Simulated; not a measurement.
This script makes an equation of state with a fit of SnS, space group Fm-3m with the DFT code, driven from Python.

`eos.py`:
```python
"""Equation of state of SnS."""

import dft as az
import numpy as np
from scipy.optimize import curve_fit

vectors0 = np.array([
    [0.0, 2.9, 2.9],
    [2.9, 0.0, 2.9],
    [2.9, 2.9, 0.0],
])
sites = [
    ("Sn", (0.5, 0.5, 0.5)),
    ("S", (0.0, 0.0, 0.0)),
]


def make_crystal(cell):
    crystal = az.Crystal(lattice=az.Lattice.of(cell))
    for symbol, position in sites:
        crystal = crystal.atom(symbol, position)
    return crystal

def vinet(v, e0, v0, b0, b1):
    eta = (v / v0) ** (1 / 3)
    return e0 + 2 * b0 * v0 / (b1 - 1) ** 2 * (2 - (5 + 3 * b1 * (eta - 1) - 3 * eta) * np.exp(-1.5 * (b1 - 1) * (eta - 1)))

# uniform scaling of the cell
volumes, energies = [], []
for scale in np.linspace(0.92, 1.08, 7):
    cell = vectors0 * scale ** (1 / 3)
    calculation = (
        make_crystal(cell).calculation()
        .functional("pbesol")
        .basis(470)
        .occupations("fixed")
        .kpoints(6, 6, 6)
    )
    r = calculation.run(threads=1, backend="cpu").report
    volumes.append(abs(np.linalg.det(cell)) / len(sites))
    energies.append(r["free_energy_ev"] / len(sites))
    print(f"V = {volumes[-1]:8.4f} A^3/atom  F = {energies[-1]:.5f} eV/atom")

guess = (min(energies), volumes[int(np.argmin(energies))], 0.5, 4.5)
(e0, v0, b0, b1), _ = curve_fit(vinet, np.array(volumes), np.array(energies), p0=guess, maxfev=20000)
print(f"Vinet fit: V0 = {v0:.4f} A^3/atom, B0 = {160.21766 * b0:.1f} GPa, B1 = {b1:.2f}")
print("largest residual", round(1000 * float(np.abs(vinet(np.array(volumes), e0, v0, b0, b1) - energies).max()), 3), "meV/atom")
```

Its results, one of them left out:

| V (Å³/atom) | F less the lowest row shown (meV/atom) |
| --- | --- |
| 22.438 | 8.24 |
| 23.088 | 0.00 |
| 23.739 | ? |
| 24.389 | 5.20 |
| 25.039 | 16.79 |
| 25.690 | 33.34 |
| 26.340 | 54.18 |

What is the missing energy at 23.739 Å³ an atom?

A third-order Birch-Murnaghan fit, E = E0 + (9 V0 B0 / 16) [(t - 1)³ B' + (t - 1)² (6 - 4t)] with t = (V0/V)^(2/3), through the 6 rows shown gives V0 = 23.473 Å³, B0 = 61.7 GPa, B' = 4.10 and E0 = -1.25 meV. At V = 23.739 Å³, t = 0.99252, and the fit interpolates to -0.68 meV. The run gave -0.68 meV, a miss of 0.00 meV.

Reading the output:
- For a gap this small the mesh is coarse, and bands can meet between its points.
- The structure is a deposited one; some such entries were measured under pressure or heat, so a shift against it needn't be the functional's error alone.
- The whole script took 5.5 s on 1 thread of Intel(R) Xeon(R) Processor @ 2.30GHz, with other jobs on the host, peak memory 0.53 GiB.
